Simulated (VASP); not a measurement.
Here is a VASP 6.6.1 calculation.

The input INCAR:

```
SYSTEM = GeSe2
  PREC = Accurate
  ENCUT = 520
  EDIFF = 1E-6
  ISMEAR = 0
  SIGMA = 0.05
  LREAL = .FALSE.
  LASPH = .TRUE.
  NELM = 100
  ALGO = Fast
  ISIF = 2
  LWAVE = .FALSE.
  LCHARG = .TRUE.
  GGA = PE
  LELF = .TRUE.
  LVHAR = .TRUE.
  NBANDS = 35
```

File KPOINTS:

```
regular mesh
0
G
  6 6 6
  0 0 0
```

File POSCAR:

```
GeSe2
1.0
   -2.9683150457      2.9683150457      4.7856540259
    2.9683150457     -2.9683150457      4.7856540259
    2.9683150457      2.9683150457     -4.7856540259
Ge Se
2 4
Direct
    0.7500000000      0.2500000000      0.5000000000
    0.0000000000      0.0000000000      0.0000000000
    0.6370432200      0.6250000000      0.5120432200
    0.3750000000      0.8870432200      0.0120432200
    0.8750000000      0.3629567800      0.9879567800
    0.1129567800      0.1250000000      0.4879567800
```

Potentials or basis: VASP PAW PBE potentials, release 64 (Ge_d, Se).

The run is started by

```bash
$ cat potpaw_PBE.64/Ge_d/POTCAR potpaw_PBE.64/Se/POTCAR > POTCAR
$ mpirun -np 1 vasp_std > vasp.out
```

Predict the largest force.

0.308 eV/Å.

Predict the band gap on the k mesh.

1.67 eV, indirect (least direct gap 1.81 eV).

Stress tensor (GPa, compression positive):
```
2.31 0.00 0.00
0.00 2.31 0.00
0.00 0.00 1.75
```

A k mesh can miss the band edges.

Timing: the PBE single point behind this (6 atoms in its input) took 2.1 min of wall time on one MPI rank of Intel Xeon Platinum 8559C (Emerald Rapids). The host was shared with other jobs.
